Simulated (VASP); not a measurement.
TlBr, 2 atoms in the cell. The structure is cubic, space group Fm-3m (No. 225). The conventional cell has a = 6.684 Å, b = 6.684 Å, c = 6.684 Å, α = 90.00°, β = 90.00°, γ = 90.00°. Around Tl (site symmetry m-3m) lie 6 Br at 3.34 Å. Around Br (site symmetry m-3m) lie 6 Tl at 3.34 Å. The cell comes from a database or a generator and needn't be the stable form of this composition.

| Quantity | Value |
| --- | --- |
| Program | VASP 6.6.1 |
| Task | single point |
| Functional | LDA |
| Potentials or basis | VASP PAW LDA potentials, release 64 (Tl_d, Br) |
| Cutoff | 520 eV |
| k mesh | 7 × 7 × 7 |
| Occupations | gaussian, width 0.05 eV |
| Spin | no spin polarisation |
| Further INCAR settings | ALGO = Fast; EDIFF = 1e-07 |

Potentials or basis: VASP PAW LDA potentials, release 64 (Tl_d, Br).

Launch:

```console
$ cat potpaw_LDA.64/Tl_d/POTCAR potpaw_LDA.64/Br/POTCAR > POTCAR
$ mpirun -np 1 vasp_std > vasp.out
```

Hardware: 1 thread of Intel(R) Xeon(R) Platinum 8375C CPU @ 2.90GHz (Ice Lake), on a shared host.

Task: How long does it take, and how much memory?

Result: It took 20 s on 1 thread of Intel(R) Xeon(R) Platinum 8375C CPU @ 2.90GHz (Ice Lake), with other jobs on the host, peak memory 0.18 GiB. Counts: scf iterations 14, k points 20.
